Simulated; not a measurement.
# ScF3: squeezing one contact

One table from this session's results is given with a row withheld; the runs are named, their logs left out.

Program: an electronic-structure code. Level of theory: DFT r²SCAN, with the methods named in each step. These are calculated values, not measurements.

1 further run of the same task is left out (it didn't finish).

## Starting point

It takes space group R32 (No. 155, trigonal). The conventional cell has a = 5.714 Å, b = 5.714 Å, c = 6.993 Å, α = 90.00°, β = 90.00°, γ = 120.00°. Sc (site symmetry 32) has 6 F at 2.02 Å as nearest neighbours. F (site symmetry 2) has 2 Sc at 2.02 Å as nearest neighbours.

Coordinates:

```
Sc F
1.0
     2.85684    1.64940    2.33115
    -2.85684    1.64940    2.33115
     0.00000   -3.29879    2.33115
Sc F
1 3
Direct
  0.00000 0.00000 0.00000
  0.50000 0.00193 0.99807
  0.00193 0.99807 0.50000
  0.99807 0.50000 0.00193
```

Atoms are numbered in the order of the input: Sc1, F2, F3, F4.

The first run:

File input.yaml:

```yaml
crystal:
  lattice:
    - [2.8568377683, 1.6493960546, 2.3311475933]
    - [-2.8568377683, 1.6493960546, 2.3311475933]
    - [0.0, -3.2987921091, 2.3311475933]
  atoms:
    - { symbol: Sc, position: [0.0, 0.0, 0.0] }
    - { symbol: F, position: [0.5, 0.00193025, 0.99806975] }
    - { symbol: F, position: [0.00193025, 0.99806975, 0.5] }
    - { symbol: F, position: [0.99806975, 0.5, 0.00193025] }
kpoints:
  mp_grid: { grid: [5, 5, 5] }
scf:
  occupations: { method: fermi_dirac, width: 0.03 }
hamiltonian:
  xc: r2scan
  pseudopotentials: { kind: all_electron, lapw: { basis_error: 0.001 } }
output:
  forces: true
  stress: true
  eigenvalues: true
  populations: true
```

The run is started by

```bash
dft run input.yaml --threads 1 --pin off --max-ram 3072MiB --backend cpu --events-out ev --progress --plain --runs-dir out
```

Among the steps run: The bond as given, LAPW; Shortest bond scaled by 1, crystal datasets; Shortest bond scaled by 1.05, LAPW; Shortest bond scaled by 0.85, LAPW; Shortest bond scaled by 0.8, LAPW; Shortest bond scaled by 0.8, crystal datasets; Shortest bond scaled by 0.62, crystal datasets.

One table of the session follows, with a row left open; its other results are not shown here.

```
              method  length (Å)  force along the bond (eV/Å)  pressure (GPa)  gap on the k mesh (eV)  largest force (eV/Å)
                LAPW       1.616                        9.790           12.47                    7.43                 9.941
                LAPW       1.717                        5.253            6.25                    7.26                 5.401
                LAPW       2.020                        0.000           -0.73                    7.00                 0.014
                LAPW       2.121                       -1.020           -0.01                    7.05                 1.084
                 PAW       1.252                       65.708           68.64                    7.31                65.809
                 PAW       1.616                        9.822           12.58                    7.43                 9.975
                 PAW       1.717                        5.271            6.35                    7.26                 5.420
                 PAW       2.020                        0.000           -0.65                    7.00                 0.014
                 PAW       2.121                       -1.019            0.07                    7.05                 1.083
PAW (level accurate)       1.252                       58.166           61.18                    7.28                58.249
    crystal datasets       1.252                            ?               ?                       ?                     ?
    crystal datasets       1.616                        9.790           12.47                    7.43                 9.941
    crystal datasets       2.020                        0.000           -0.73                    7.00                 0.014
```

Estimate the missing values for crystal datasets, 1.252.

As computed: force along the bond (eV/Å): 57.823; pressure (GPa): 60.84; gap on the k mesh (eV): 7.28; largest force (eV/Å): 57.905. In the column «force along the bond (eV/Å)» it lies between PAW, 1.616 (9.822) and PAW (level accurate), 1.252 (58.166).

To keep in mind: Warnings in the runs' records: crystal datasets made.

Run times: 13 timed runs behind this (inputs of 4 atoms) took 9.6 s to 4.7 min of wall time each (median 32 s), on one thread of Arm Neoverse V1. The hosts were shared, and the program was a development build.
